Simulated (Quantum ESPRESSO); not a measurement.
# In2Te3 (Imm2) in Quantum ESPRESSO: band structure with LDA

Aim: the band structure of In2Te3 with LDA.

All numbers are computed with Quantum ESPRESSO 7.5; they aren't measurements. Logs are shortened: lines on timing, memory, paths and dates and some standing lists are left out, and cuts for length are marked.

### Step 1. Starting point

Symmetry: Imm2, No. 44, orthorhombic system. Conventional cell: a = 4.474 Å, b = 13.414 Å, c = 6.449 Å, α = 90.00°, β = 90.00°, γ = 90.00°. Around Te (site symmetry m) lie 3 In at 2.86 to 2.89 Å. Te (site symmetry mm2) is surrounded by 2 In at 2.76 Å. Around In (site symmetry m) lie 4 Te at 2.76 to 2.89 Å.

The cell is a database's computed one.

### Step 2. Band structure, LDA

Input file pw.in:

```
&CONTROL
  calculation = 'scf'
  prefix = 'pwscf'
  outdir = './tmp'
  pseudo_dir = './pseudo'
  tprnfor = .true.
  tstress = .true.
  disk_io = 'low'
/
&SYSTEM
  ibrav = 0
  celldm(1) = 8
  nat = 5
  ntyp = 2
  ecutwfc = 56
  ecutrho = 448
  nbnd = 31
  occupations = 'smearing'
  smearing = 'fd'
  degauss = 0.00367493
/
&ELECTRONS
  conv_thr = 1d-09
  electron_maxstep = 120
  mixing_beta = 0.5
/
ATOMIC_SPECIES
Te   127.6000 te_lda_v1.uspp.F.UPF
In   114.8180 in_lda_v1.4.uspp.F.UPF
CELL_PARAMETERS alat
 -0.5284362813410   1.5842481395683   0.7616442672857
  0.5284362813410  -1.5842481395683   0.7616442672857
  0.5284362813410   1.5842481395683  -0.7616442672857
ATOMIC_POSITIONS crystal
Te     0.3709840000    0.0234335000    0.3475505000
Te     0.9731835000    0.9731835000    0.0000000000
Te     0.6758830000    0.0234335000    0.6524495000
In     0.0787470000    0.2400540000    0.8386930000
In     0.4013610000    0.2400540000    0.1613070000
K_POINTS automatic
7 7 7 0 0 0
```

Input file bands.in:

```
&CONTROL
  calculation = 'bands'
  prefix = 'pwscf'
  outdir = './tmp'
  pseudo_dir = './pseudo'
  disk_io = 'low'
  verbosity = 'high'
/
&SYSTEM
  ibrav = 0
  celldm(1) = 8
  nat = 5
  ntyp = 2
  ecutwfc = 56
  ecutrho = 448
  nbnd = 31
  occupations = 'smearing'
  smearing = 'fd'
  degauss = 0.00367493
/
&ELECTRONS
  conv_thr = 1d-08
  electron_maxstep = 120
  mixing_beta = 0.5
  diago_full_acc = .true.
  startingwfc = 'random'
/
ATOMIC_SPECIES
Te   127.6000 te_lda_v1.uspp.F.UPF
In   114.8180 in_lda_v1.4.uspp.F.UPF
CELL_PARAMETERS alat
 -0.5284362813410   1.5842481395683   0.7616442672857
  0.5284362813410  -1.5842481395683   0.7616442672857
  0.5284362813410   1.5842481395683  -0.7616442672857
ATOMIC_POSITIONS crystal
Te     0.3709840000    0.0234335000    0.3475505000
Te     0.9731835000    0.9731835000    0.0000000000
Te     0.6758830000    0.0234335000    0.6524495000
In     0.0787470000    0.2400540000    0.8386930000
In     0.4013610000    0.2400540000    0.1613070000
K_POINTS crystal
60
 0.0000000000  0.0000000000  0.0000000000 1
 0.0396878552 -0.0396878552 -0.0396878552 1
 0.0793757104 -0.0793757104 -0.0793757104 1
 0.1190635656 -0.1190635656 -0.1190635656 1
 0.1587514208 -0.1587514208 -0.1587514208 1
 0.1984392760 -0.1984392760 -0.1984392760 1
 0.2381271312 -0.2381271312 -0.2381271312 1
 0.2778149864 -0.2778149864 -0.2778149864 1
 0.3418874144 -0.2137425585 -0.3418874144 1
 0.4059598424 -0.1496701305 -0.4059598424 1
 0.4700322703 -0.0855977026 -0.4700322703 1
 0.5000000000  0.0000000000 -0.5000000000 1
 0.7500000000 -0.2500000000 -0.2500000000 1
 0.6875000000 -0.3125000000 -0.1875000000 1
 0.6250000000 -0.3750000000 -0.1250000000 1
 0.5625000000 -0.4375000000 -0.0625000000 1
 0.5000000000 -0.5000000000  0.0000000000 1
 0.6110925068 -0.6110925068  0.1389074932 1
 0.7221850136 -0.7221850136  0.2778149864 1
 0.6851541780 -0.6851541780  0.3148458220 1
 0.6481233424 -0.6481233424  0.3518766576 1
 0.6110925068 -0.6110925068  0.3889074932 1
 0.5740616712 -0.5740616712  0.4259383288 1
 0.5370308356 -0.5370308356  0.4629691644 1
 0.5000000000 -0.5000000000  0.5000000000 1
 0.4000000000 -0.4000000000  0.4000000000 1
 0.3000000000 -0.3000000000  0.3000000000 1
 0.2000000000 -0.2000000000  0.2000000000 1
 0.1000000000 -0.1000000000  0.1000000000 1
 0.0000000000  0.0000000000  0.0000000000 1
 0.0512971194  0.0512971194 -0.0512971194 1
 0.1025942387  0.1025942387 -0.1025942387 1
 0.1538913581  0.1538913581 -0.1538913581 1
 0.2051884774  0.2051884774 -0.2051884774 1
 0.2564855968  0.2564855968 -0.2564855968 1
 0.3077827161  0.3077827161 -0.3077827161 1
 0.4038913581  0.1538913581 -0.1538913581 1
 0.5000000000  0.0000000000  0.0000000000 1
 0.5312500000 -0.0312500000 -0.0312500000 1
 0.5625000000 -0.0625000000 -0.0625000000 1
 0.5937500000 -0.0937500000 -0.0937500000 1
 0.6250000000 -0.1250000000 -0.1250000000 1
 0.6562500000 -0.1562500000 -0.1562500000 1
 0.6875000000 -0.1875000000 -0.1875000000 1
 0.7187500000 -0.2187500000 -0.2187500000 1
 0.7500000000 -0.2500000000 -0.2500000000 1
 0.5299677297  0.0855977026 -0.5299677297 1
 0.5021946030  0.1133708292 -0.5021946030 1
 0.4744214763  0.1411439559 -0.4744214763 1
 0.4466483496  0.1689170826 -0.4466483496 1
 0.4188752229  0.1966902093 -0.4188752229 1
 0.3911020962  0.2244633360 -0.3911020962 1
 0.3633289695  0.2522364627 -0.3633289695 1
 0.3355558428  0.2800095894 -0.3355558428 1
 0.3077827161  0.3077827161 -0.3077827161 1
 0.6922172839 -0.3077827161  0.3077827161 1
 0.6441629629 -0.3558370371  0.3558370371 1
 0.5961086419 -0.4038913581  0.4038913581 1
 0.5480543210 -0.4519456790  0.4519456790 1
 0.5000000000 -0.5000000000  0.5000000000 1
```

Potentials or basis: GBRV 1.5 LDA.

Launch:

```bash
OMP_NUM_THREADS=1 mpirun -n 2 pw.x -nk 2 -in pw.in > pw.out
OMP_NUM_THREADS=1 mpirun -n 2 pw.x -nk 2 -in bands.in > bands.out
```

pw.out:

```text
This program is part of the open-source Quantum ESPRESSO suite
     for quantum simulation of materials; please cite
         "P. Giannozzi et al., J. Phys.:Condens. Matter 21 395502 (2009);
         "P. Giannozzi et al., J. Phys.:Condens. Matter 29 465901 (2017);
         "P. Giannozzi et al., J. Chem. Phys. 152 154105 (2020);
     in publications or presentations arising from this work. More details at

     Message from routine setup:
     using ibrav=0 with symmetry is DISCOURAGED, use correct ibrav instead

     K-points division:     npool     =       2
     Subspace diagonalization in iterative solution of the eigenvalue problem:
     a serial algorithm will be used

     G-vector sticks info
     --------------------
     sticks:   dense  smooth     PW     G-vecs:    dense   smooth      PW
     Sum        5811    2887    861               209097    73813   11969

     Using Slab Decomposition

     bravais-lattice index     =            0
     lattice parameter (alat)  =       8.0000  a.u.
     unit-cell volume          =    1305.8640 (a.u.)^3
     number of atoms/cell      =            5
     number of atomic types    =            2
     number of electrons       =        44.00
     number of Kohn-Sham states=           31
     kinetic-energy cutoff     =      56.0000  Ry
     charge density cutoff     =     448.0000  Ry
     scf convergence threshold =      1.0E-09
     mixing beta               =       0.5000
     number of iterations used =            8  plain     mixing
     Exchange-correlation=  SLA  PZ   NOGX NOGC
                           (   1   1   0   0   0   0   0)

     celldm(1)=   8.000000  celldm(2)=   0.000000  celldm(3)=   0.000000
     celldm(4)=   0.000000  celldm(5)=   0.000000  celldm(6)=   0.000000

     crystal axes: (cart. coord. in units of alat)
               a(1) = (  -0.528436   1.584248   0.761644 )
               a(2) = (   0.528436  -1.584248   0.761644 )
               a(3) = (   0.528436   1.584248  -0.761644 )

     reciprocal axes: (cart. coord. in units 2 pi/alat)
               b(1) = ( -0.000000  0.315607  0.656474 )
               b(2) = (  0.946188  0.000000  0.656474 )
               b(3) = (  0.946188  0.315607  0.000000 )

     PseudoPot. # 1 for Te read from file:
     te_lda_v1.uspp.F.UPF
     Pseudo is Ultrasoft + core correction, Zval =  6.0
     Generated by new atomic code, or converted to UPF format
     Using radial grid of  891 points,  5 beta functions with:
                l(1) =   0
                l(2) =   0
                l(3) =   1
                l(4) =   1
                l(5) =   2
     Q(r) pseudized with  6 coefficients,  rinner =    1.800   1.800   1.800
                                                       1.800   1.800

     PseudoPot. # 2 for In read from file:
     in_lda_v1.4.uspp.F.UPF
     Pseudo is Ultrasoft + core correction, Zval = 13.0
     Generated by new atomic code, or converted to UPF format
     Using radial grid of  889 points,  6 beta functions with:
                l(1) =   0
                l(2) =   0
                l(3) =   1
                l(4) =   1
                l(5) =   2
                l(6) =   2
     Q(r) pseudized with  6 coefficients,  rinner =    1.400   1.400   1.400
                                                       1.400   1.400

     atomic species   valence    mass     pseudopotential
     Te                6.00   127.60000     Te( 1.00)
     In               13.00   114.81800     In( 1.00)

      4 Sym. Ops. (no inversion) found

   Cartesian axes

     site n.     atom                  positions (alat units)
         1        Te     tau(   1) = (   0.0000000   1.1012125   0.0356960  )
         2        Te     tau(   2) = (   0.0000000   0.0000000   1.4824393  )
         3        Te     tau(   3) = (  -0.0000000   2.0672838   0.0356960  )
         4        In     tau(   4) = (   0.5284363   1.0731475  -0.3959728  )
         5        In     tau(   5) = (   0.0000000   0.5111006   0.3656715  )

     number of k points=    64  Fermi-Dirac smearing, width (Ry)=  0.0037
                       cart. coord. in units 2pi/alat
        k(    1) = (   0.0000000   0.0000000   0.0000000), wk =   0.0058309
        k(    2) = (   0.1351697   0.0450867   0.0000000), wk =   0.0233236
        k(    3) = (   0.2703394   0.0901735   0.0000000), wk =   0.0233236
        k(    4) = (   0.4055091   0.1352602   0.0000000), wk =   0.0233236
        k(    5) = (   0.1351697   0.0000000   0.0937821), wk =   0.0233236
        k(    6) = (   0.2703394   0.0450867   0.0937821), wk =   0.0466472
[... 56 lines left out ...]
        k(   63) = (  -0.0000000   0.2705204  -0.0000000), wk =   0.0116618
        k(   64) = (  -0.8110182  -0.0000000  -0.0000000), wk =   0.0116618

     Dense  grid:   209097 G-vectors     FFT dimensions: ( 100, 100, 100)

     Smooth grid:    73813 G-vectors     FFT dimensions: (  72,  72,  72)

     Initial potential from superposition of free atoms

     starting charge      40.9994, renormalised to      44.0000
     Starting wfcs are   30 randomized atomic wfcs +    1 random wfcs

     Self-consistent Calculation

     iteration #  1     ecut=    56.00 Ry     beta= 0.50
     Davidson diagonalization with overlap
     ethr =  1.00E-02,  avg # of iterations =  6.1

     total energy              =    -344.95991138 Ry
     estimated scf accuracy    <       2.89924179 Ry

     iteration #  2     ecut=    56.00 Ry     beta= 0.50
     Davidson diagonalization with overlap
     ethr =  6.59E-03,  avg # of iterations =  2.0

     total energy              =    -345.82923699 Ry
     estimated scf accuracy    <       0.40482962 Ry

     iteration #  3     ecut=    56.00 Ry     beta= 0.50
     Davidson diagonalization with overlap
     ethr =  9.20E-04,  avg # of iterations =  2.0
[... 43 lines left out ...]
     total energy              =    -345.92587715 Ry
     estimated scf accuracy    <       0.00000002 Ry

     iteration # 10     ecut=    56.00 Ry     beta= 0.50
     Davidson diagonalization with overlap
     ethr =  3.76E-11,  avg # of iterations =  3.5

     total energy              =    -345.92587715 Ry
     estimated scf accuracy    <          2.6E-09 Ry

     iteration # 11     ecut=    56.00 Ry     beta= 0.50
     Davidson diagonalization with overlap
     ethr =  5.97E-12,  avg # of iterations =  3.0

     End of self-consistent calculation

          k = 0.0000 0.0000 0.0000 (  9251 PWs)   bands (ev):

   -10.3020 -10.3003 -10.2292 -10.2287 -10.2247 -10.2079 -10.1722 -10.1693
   -10.1478 -10.1469  -7.3717  -6.3679  -5.7638  -1.5131   0.0170   0.8496
     1.3101   2.3121   2.8465   3.8255   3.8300   4.5207   4.5289   6.1448
     7.2625   7.9453   7.9546   8.0778   9.4403   9.4993  10.3884

          k = 0.1352 0.0451 0.0000 (  9255 PWs)   bands (ev):

   -10.3039 -10.3013 -10.2393 -10.2255 -10.2211 -10.2083 -10.1717 -10.1681
   -10.1501 -10.1474  -7.2617  -6.3302  -5.7637  -1.5101  -0.0621   0.9732
     1.4341   1.8694   2.3080   3.5658   3.6141   3.9760   5.3712   6.6438
     7.4732   7.8587   7.9719   8.1309   8.8033   9.3327  10.4264

          k = 0.2703 0.0902 0.0000 (  9247 PWs)   bands (ev):

   -10.3098 -10.3055 -10.2589 -10.2193 -10.2164 -10.2045 -10.1697 -10.1666
   -10.1533 -10.1490  -6.9639  -6.2593  -5.7885  -1.5260  -0.4302   1.2413
     1.3643   1.6916   1.9545   2.9317   3.0964   3.5303   5.8490   6.4017
     7.0400   7.3476   8.3327   8.6872   9.0824   9.4710  10.1622
[... 325 lines left out ...]
   -10.3161 -10.3122 -10.2685 -10.2173 -10.2146 -10.1977 -10.1683 -10.1664
   -10.1542 -10.1497  -6.6361  -6.2511  -5.8215  -1.5533  -0.9041   1.3080
     1.4053   1.8372   2.0226   2.3006   2.8879   3.3275   5.6395   6.0301
     6.5441   7.1107   8.1282   8.7866   9.1778   9.8970  10.3265

          k =-0.2703-0.0000-0.0000 (  9246 PWs)   bands (ev):

   -10.3084 -10.3077 -10.2549 -10.2212 -10.2172 -10.2048 -10.1685 -10.1677
   -10.1527 -10.1498  -6.9975  -6.2341  -5.7558  -1.5716  -0.3936   1.1642
     1.3924   1.6170   1.8262   2.9462   3.2121   3.6583   5.8071   6.4591
     7.3348   7.4246   8.2922   8.6559   8.8260   9.5021  10.1895

          k =-0.0000 0.0000 0.3751 (  9246 PWs)   bands (ev):

   -10.3122 -10.2666 -10.2622 -10.2215 -10.2209 -10.2177 -10.1736 -10.1650
   -10.1503 -10.1427  -6.8425  -6.8243  -6.0339  -0.9998  -0.6812   1.5265
     2.4459   2.4503   2.8252   3.0436   3.0878   4.3129   4.9198   5.4885
     6.5938   8.1215   8.2788   8.4409   8.9688   9.6723   9.8918

          k =-0.0000-0.0451 0.4689 (  9218 PWs)   bands (ev):

   -10.3134 -10.2805 -10.2475 -10.2246 -10.2193 -10.2133 -10.1756 -10.1637
   -10.1518 -10.1416  -6.9863  -6.6965  -6.0180  -0.9892  -0.5714   1.5843
     2.1674   2.2613   2.8974   2.9925   3.3169   4.4342   5.0256   5.2949
     6.3633   7.9656   8.0483   8.5808   9.1098   9.6758   9.8657

          k = 0.1352 0.0000 0.4689 (  9227 PWs)   bands (ev):

   -10.3122 -10.2811 -10.2606 -10.2209 -10.2157 -10.2144 -10.1740 -10.1632
   -10.1533 -10.1434  -6.8775  -6.6453  -6.0062  -0.9654  -0.6770   1.4665
     1.9996   2.2225   2.3168   3.0081   3.1028   4.0632   5.5925   5.5962
     6.8332   7.5692   8.0317   8.8634   9.0222   9.5549   9.8038
[... 59 lines left out ...]
   -10.3134 -10.2928 -10.2344 -10.2277 -10.2164 -10.2089 -10.1778 -10.1630
   -10.1537 -10.1408  -7.1170  -6.6482  -5.8984  -1.2555  -0.0837   1.7265
     2.0774   2.1090   2.4236   2.9471   3.1523   4.5955   5.3273   5.6935
     6.0724   7.8972   7.9760   8.3769   9.2476   9.3267   9.6278

          k =-0.8110-0.0000-0.0000 (  9220 PWs)   bands (ev):

   -10.3127 -10.2924 -10.2543 -10.2167 -10.2126 -10.2113 -10.1762 -10.1628
   -10.1549 -10.1424  -6.9993  -6.6012  -5.9073  -1.2207  -0.2207   1.6103
     1.8592   2.0600   2.5073   2.7935   2.8170   4.2167   5.4557   5.8706
     6.7074   7.1549   7.4526   8.9442   9.3361   9.7440   9.9011

     the Fermi energy is     4.6871 ev

!    total energy              =    -345.92587715 Ry
     estimated scf accuracy    <          5.6E-11 Ry
     smearing contrib. (-TS)   =      -0.00010409 Ry
     internal energy E=F+TS    =    -345.92577306 Ry

     The total energy is F=E-TS. E is the sum of the following terms:
     one-electron contribution =    -156.92251041 Ry
     hartree contribution      =     102.37497081 Ry
     xc contribution           =    -117.43403128 Ry
     ewald contribution        =    -173.94420218 Ry

     convergence has been achieved in  11 iterations

     Forces acting on atoms (cartesian axes, Ry/au):

     atom    1 type  1   force =     0.00000000   -0.00446264   -0.00346599
     atom    2 type  1   force =    -0.00000000   -0.00000000    0.00729592
     atom    3 type  1   force =     0.00000000    0.00446264   -0.00346599
     atom    4 type  2   force =     0.00000000    0.00107681   -0.00018197
     atom    5 type  2   force =    -0.00000000   -0.00107681   -0.00018197

     Total force =     0.010930     Total SCF correction =     0.000021

     Computing stress (Cartesian axis) and pressure

          total   stress  (Ry/bohr**3)                   (kbar)     P=      -30.10
  -0.00019658   0.00000000   0.00000000          -28.92        0.00        0.00
   0.00000000  -0.00020854  -0.00000000            0.00      -30.68       -0.00
   0.00000000   0.00000000  -0.00020877            0.00        0.00      -30.71

=------------------------------------------------------------------------------=
   JOB DONE.
=------------------------------------------------------------------------------=
```

It took 9.7 min on 2 MPI ranks of Arm Neoverse V2, shared host; peak memory 1.2 GiB.

What came out:

| Quantity | Value |
| --- | --- |
| Free energy | -4706.5613 eV |
| Pressure | -3.0 GPa |
| Largest force | 0.188 eV/Å |
| Band gap on the k mesh | none (metal or under the smearing width) |

Forces in eV/Å, atoms in the order of the input:
```
Te   0.000 -0.115 -0.089
Te   0.000  0.000  0.188
Te   0.000  0.115 -0.089
In   0.000  0.028 -0.005
In   0.000 -0.028 -0.005
```

Stress tensor (GPa, compression positive):
```
-2.89  0.00  0.00
 0.00 -3.07  0.00
 0.00  0.00 -3.07
```

Levels at the corners of the path, in eV from the Fermi level:
```tsv
point	band 20	band 21	band 22	band 23	band 24	band 25
Γ	-0.86	-0.86	-0.17	-0.16	1.46	2.58
X	-2.36	-1.64	-1.61	0.65	1.08	1.78
L	-1.91	-1.51	-1.18	0.68	1.59	2.79
T	-1.78	-1.45	-0.95	0.35	1.70	2.91
W	-2.30	-1.57	-0.97	0.91	1.44	3.10
R	-2.33	-1.89	-1.68	0.62	1.41	1.68
X1	-2.36	-1.64	-1.61	0.65	1.08	1.78
Z	-1.89	-1.52	-0.09	0.59	1.01	1.33
Γ	-0.86	-0.86	-0.17	-0.16	1.46	2.58
Y	-1.59	-1.53	-0.34	0.19	0.70	1.82
S	-1.90	-1.62	-0.42	0.23	1.27	2.41
W	-2.30	-1.57	-0.97	0.91	1.44	3.10
L1	-1.91	-1.51	-1.18	0.68	1.59	2.79
Y	-1.59	-1.53	-0.34	0.19	0.70	1.82
Y1	-1.59	-1.53	-0.34	0.19	0.70	1.82
Z	-1.89	-1.52	-0.09	0.59	1.01	1.33
```

Caveat: spin-orbit coupling is left out, which moves the levels of the heavy elements.
